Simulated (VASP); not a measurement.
The system is ScGe.

```
Ge Sc
1.0
     2.00485   -5.05084    0.00000
     2.00485    5.05084    0.00000
     0.00000    0.00000    3.77495
Ge Sc
2 2
Direct
  0.41049 0.58951 0.75000
  0.58951 0.41049 0.25000
  0.13699 0.86301 0.75000
  0.86301 0.13699 0.25000
```

The cell comes from a database or a generator and needn't be the stable form of this composition.

| Item | Value |
| --- | --- |
| Program | VASP 6.6.1 |
| Task | relaxation of cell and atoms |
| Functional | BLYP |
| Potentials or basis | VASP PAW PBE potentials, release 64 (Ge_d, Sc_sv) |
| Cutoff | 600 eV |
| k mesh | 5 × 5 × 5 |
| Occupations | fermi-dirac, width 0.05 eV |
| Spin | no spin polarisation |

At the start: pressure 4.8 GPa; volume 19.11 Å³/atom.

Problem. How do energy, volume and symmetry change on relaxing?

Solution. Over 15 steps the energy falls by 18.9 meV/atom and the volume is 20.20 Å³/atom (+5.7 %); space group Cmcm (No. 63, to 0.05 Å).

The path:
```
step  energy change (eV)  largest force (eV/Å)  pressure (GPa)  volume (Å³)
   1              0.0000                0.2996            4.80        76.45
   2             -0.0529                0.1580           -2.05        82.97
   3             -0.0663                0.1938           -0.16        80.84
   4             -0.0707                0.1155           -0.10        80.79
   5             -0.0743                0.0845            0.09        80.68
   6             -0.0744                0.0829            0.08        80.67
   7             -0.0752                0.0387           -0.02        80.81
   8             -0.0753                0.0167           -0.09        80.89
   9             -0.0753                0.0097           -0.10        80.91
  10             -0.0754                0.0046            0.10        80.71
  11             -0.0754                0.0056            0.02        80.78
  12             -0.0754                0.0038            0.05        80.77
  13             -0.0754                0.0055            0.02        80.77
  14             -0.0754                0.0040            0.04        80.77
  15             -0.0755                0.0014           -0.01        80.81
```

Final structure:
```xyz
4
Lattice="2.0278 -5.1360 0.0000 2.0278 5.1360 0.0000 0.0000 0.0000 3.8794" Properties=species:S:1:pos:R:3 pbc="T T T"
Ge    2.0278    0.9582    2.9095
Ge    2.0278   -0.9582    0.9699
Sc    2.0278    3.7568    2.9095
Sc    2.0278   -3.7568    0.9699
```

Caveat: the PAW data sets were made with another functional, which shifts forces and pressure a little.

Time and hardware: the BLYP cell relaxation behind this (4 atoms in its input) took 21 min of wall time on one MPI rank of Intel Xeon Platinum 8259CL (Skylake/Cascade Lake). The command was `mpirun -np 1 vasp_std > vasp.out`. The host was shared, so the time is rough.
